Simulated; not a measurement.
# ZrO₂: do the settings matter for the field gradients?

This input was run with an electronic-structure code:

```yaml
crystal:
  lattice:
    - [5.12, 0.0, 0.0]
    - [0.0, 5.216, 0.0]
    - [-0.8270407579, 0.0, 5.2158378603]
  atoms:
    - { symbol: Zr, position: [0.2754, 0.0395, 0.2086] }
    - { symbol: Zr, position: [0.7246, 0.5395, 0.2914] }
    - { symbol: Zr, position: [0.7246, 0.9605, 0.7914] }
    - { symbol: Zr, position: [0.2754, 0.4605, 0.7086] }
    - { symbol: O, position: [0.071, 0.3396, 0.338] }
    - { symbol: O, position: [0.929, 0.8396, 0.162] }
    - { symbol: O, position: [0.929, 0.6604, 0.662] }
    - { symbol: O, position: [0.071, 0.1604, 0.838] }
    - { symbol: O, position: [0.4551, 0.7607, 0.4855] }
    - { symbol: O, position: [0.5449, 0.2607, 0.0145] }
    - { symbol: O, position: [0.5449, 0.2393, 0.5145] }
    - { symbol: O, position: [0.4551, 0.7393, 0.9855] }
kpoints:
  mp_grid: { grid: [4, 4, 4] }
scf:
  occupations: { method: fermi_dirac, width: 0.02 }
  max_iter: 80
hamiltonian:
  xc: pbe
  pseudopotentials: { kind: paw, frozen_core: stored }
  hubbard: { sites: [{ species: Zr, l: d, u_eff: -5.0 }] }
output:
  forces: true
  stress: true
  populations: true
  efg: { quadrupole_moments_barn: { Zr: -0.176, O: -0.02558 } }
```

It converged. Of its output the block on the nuclei alone is shown, without the SCF iterations, energies, forces and stress (one atom of each set):

```
--- PAW observables at the nuclei: V_zz in 10²¹ V/m², potentials from the cell's mean, atoms counted from 1 ---
  atom   1  Zr V_zz =    +6.409853   η = 0.4321   by run symmetry: allowed   C_q = -27.2782 MHz
            electrostatic potential = -5926.326666 V   contact ρ = none
  atom   5  O  V_zz =    -1.232577   η = 0.6841   by run symmetry: allowed   C_q = +0.7624 MHz
            electrostatic potential = -627.239203 V   contact ρ = none
  atom   9  O  V_zz =    +1.342444   η = 0.4905   by run symmetry: allowed   C_q = -0.8303 MHz
            electrostatic potential = -626.851733 V   contact ρ = none
```

Problem. Can these gradients be trusted, and how do they compare with a run on standard settings?

Solution. No. Against the standard input the change is `hamiltonian.hubbard`: not typed → {sites: [{species: Zr, l: d, u_eff: -5.0}]}; `scf.max_iter`: not typed → 80. A site carries the number of its first atom; V_zz in 10²¹ V/m².

```csv
site,V_zz standard,η standard,V_zz here,η here
Zr,6.41,0.45,6.41,0.43
O5,1.17,0.57,-1.23,0.68
O9,1.08,0.73,1.34,0.49
```

The largest change of V_zz along a kept axis is on O9, from 1.08 to 1.34. The whole tensor moves most on O5, by 0.90 along its most changed direction. In per cent, |V_zz| changes by 0 on Zr, +24 on O (all sites that start above 0.5, bar those whose gradient vanishes or changes sign or whose main axis turns by over 40°). Where |V_zz| stays above 0.1 and the axes keep their order, η moves most on O9, from 0.73 to 0.49. On O5 the largest principal value lies along another axis in the second run, so the two V_zz can't be compared directly. SCF iterations: 7 and 9. The changed input holds a negative U, so its numbers aren't properties of the crystal.

On the reference run: At this cell the PBE pressure is 7 GPa, so with PBE the cell would grow if it were relaxed. The largest force is 0.4 eV/Å, so the atoms aren't at the calculated equilibrium and relaxing them would move these values. Without spin–orbit coupling (the program notes it for Zr) the gradients can shift by some per cent, and by up to a factor of two, as the program warns.

Time and hardware: of two timed runs behind this (inputs of 12 atoms), the shorter needed 17 s of wall time and the longer 22 s, on one thread of Intel Xeon Platinum 8375C (Ice Lake). Launch command: `dft run input.yaml --threads 1 --pin off --max-ram 3072MiB --backend cpu --events-out ev --progress --plain --runs-dir out`. The hosts were shared, so the times are rough. The program was a development build.
